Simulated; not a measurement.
MnAu (Pm-3m): ferro- and antiferromagnetic starts

Geometry: a structure from the Materials Project, repeated to hold the magnetic orders; nothing is relaxed.

Settings: PBE, 8×8×8 k mesh, Fermi–Dirac smearing of 0.03 eV. PAW means the program on its default frozen-core files; LAPW is all-electron LAPW. Site moments are integrated in spheres about the atoms, whose radii differ between the methods.

The reference run was typed so:

```yaml
crystal:
  lattice:
    - [3.20775807, 3.20775807, 0.0]
    - [3.20775807, 0.0, 3.20775807]
    - [3.20775807, 0.0, -3.20775807]
  atoms:
    - { symbol: Mn, position: [0.5, 0.25, 0.75], spin: 4.0 }
    - { symbol: Mn, position: [0.5, 0.75, 0.25], spin: 4.0 }
    - { symbol: Au, position: [0.0, 0.0, 0.0] }
    - { symbol: Au, position: [0.0, 0.5, 0.5] }
magnetization:
  spin_polarized: true
kpoints:
  mp_grid: { grid: [8, 8, 8] }
scf:
  occupations: { method: fermi_dirac, width: 0.03 }
  lower_state_search: "off"
hamiltonian:
  xc: pbe
  pseudopotentials: { kind: paw }
output:
  forces: true
  stress: true
  eigenvalues: true
  populations: true
```

Command: `dft run input.yaml --threads 2 --pin off --max-ram 6144MiB --backend cpu --events-out ev --progress --plain --runs-dir out`

The input for «start Mn1↑ Mn2↓» by LAPW differs from it in these lines, output keys apart:

```diff
-    - { symbol: Mn, position: [0.5, 0.75, 0.25], spin: 4.0 }
+    - { symbol: Mn, position: [0.5, 0.75, 0.25], spin: -4.0 }
-  pseudopotentials: { kind: paw }
+  pseudopotentials: { kind: all_electron, lapw: { basis_error: 0.001 } }
```

Energies count from the run that starts all moments parallel. Patterns list the atoms that start with 0.5 μB or more.

| start | ΔF PAW (meV/atom) | ΔF LAPW (meV/atom) | largest moment, PAW (μB) | M, PAW (μB/cell) | order at the end, PAW | P, PAW (GPa) |
| --- | --- | --- | --- | --- | --- | --- |
| Mn1↑, Mn2↑ | 0.0 | 0.0 | 3.93 | 8.24 | kept | 0.9 |
| Mn1↑, Mn2↓ | -53.9 | -53.8 | 3.92 | 0.00 | kept | -0.9 |
| no spin polarisation | ? | – | 0.00 | 0.00 | – | -17.8 |

Question: What belongs in the row "no spin polarisation", column "ΔF PAW (meV/atom)"?

Answer: +781.4.

Question: Map the PAW energies of the orders that kept their pattern on E = −Σ J s_i s_j over ordered pairs, with couplings only between Mn atoms 3.21 Å apart. What J follows?

Answer: Per Mn atom, ΔE = Σ J·(n_parallel state − n_order), where n is the mean of Σ s_i s_j over a shell: Mn1↑, Mn2↓ has ΔE = -107.9 meV and Δn = 12.0. This gives J(3.21 Å) = -8.99 meV, which fits exactly since there are as many orders as couplings. All other shells are lumped into these numbers, so they are effective couplings.

The lowest of these ends as follows. Site moments (μB): Mn1 3.92, Mn2 -3.92, Au3 0.00, Au4 0.00. Cell moment 0.00 μB. Orders of other supercells weren't tried and can lie lower.

The runs typed with the search for lower states off end where their start leads. Spin–orbit coupling is left out although heavy atoms are present. None of this fixes the real material's magnetic order: only patterns that fit the cell were computed, at zero temperature, with a functional that can overstate moments.

Cost: 5 timed runs behind this (inputs of 4 atoms) took 1.8 to 48 s of wall time each (median 7.8 s), on 2 threads of Arm Neoverse V2. The hosts were shared with other jobs. The program was a development build.
